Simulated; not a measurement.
The system is LaP.

```
CELL_PARAMETERS angstrom
0.00000 3.01250 3.01250
3.01250 0.00000 3.01250
3.01250 3.01250 0.00000
ATOMIC_POSITIONS crystal
La 0.00000 0.00000 0.00000
P 0.50000 0.50000 0.50000
```

| Quantity | Value |
| --- | --- |
| Program | unnamed code |
| Task | relaxation of cell and atoms |
| Functional | LDA |
| Potentials or basis | built-in PAW |
| Cutoff | 420 eV (not typed: the program's choice for these potentials) |
| k mesh | 8 × 8 × 8 |
| Occupations | fermi-dirac, width 0.05 eV |
| Spin | no spin polarisation |

At the start: volume 27.34 Å³/atom.

Where does the relaxation end?

It ends after 4 steps and the volume is 26.17 Å³/atom (-4.3 %); space group Fm-3m (No. 225, to 0.05 Å).

Step by step:
| step | energy change (eV) | largest force (eV/Å) | volume (Å³) |
| --- | --- | --- | --- |
| 1 | 0.0000 | 0.0000 | 54.68 |
| 2 | -0.0243 | 0.0000 | 52.52 |
| 3 | -0.0244 | 0.0000 | 52.35 |
| 4 | -0.0242 | 0.0000 | 52.35 |

Final structure:
```
CELL_PARAMETERS angstrom
0.00000 2.96910 2.96910
2.96910 0.00000 2.96910
2.96910 2.96910 0.00000
ATOMIC_POSITIONS crystal
La 0.00000 0.00000 0.00000
P 0.50000 0.50000 0.50000
```

Caveat: the plane-wave basis is chosen anew once the cell has moved, so the energies of steps on either side of that aren't comparable; the PAW data sets come from PBE, with cores solved anew for the run's functional, which leaves a small shift of forces and pressure.

Time and hardware: the LDA cell relaxation behind this (2 atoms in its input) needed 1.2 s of wall time on 2 threads of AMD EPYC 9R45 (Zen 5), with a peak memory of 0.4 GiB. The command was `dft run input.yaml --threads 2 --pin off --max-ram 5632MiB --backend cpu --events-out ev --progress --plain --runs-dir out`. The host was shared with other jobs. The program was a development build.
